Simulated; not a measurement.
The system is Ge.

```
CELL_PARAMETERS angstrom
1.48805 -2.59469 0.00000
1.48805 2.59469 0.00000
0.00000 0.00000 4.72760
ATOMIC_POSITIONS crystal
Ge 0.33345 0.66655 0.25000
Ge 0.66655 0.33345 0.75000
```

This isn't the form of Ge at room conditions, which is diamond.

Base run:

| Item | Value |
| --- | --- |
| Program | unnamed code |
| Functional | r2SCAN |
| Potentials or basis | all-electron LAPW, scalar-relativistic |
| Cutoff | 199 eV (chosen from the basis error) |
| Basis error allowed | 0.001 eV/atom |
| k mesh | 10 × 10 × 6 |
| Occupations | fermi-dirac, width 0.05 eV |
| Spin | no spin polarisation |

Its results: pressure 2.1 GPa.

The run is repeated on the same cell with these changes: functional from r2SCAN to PBEsol. What comes out?

Pressure 0.5 GPa.

Of two timed runs behind this (inputs of 2 atoms), the shorter took 21 s of wall time and the longer 24 s, on one thread of Intel Xeon Platinum 8488C (Sapphire Rapids). The hosts were shared, so the times are rough. The program was a development build.
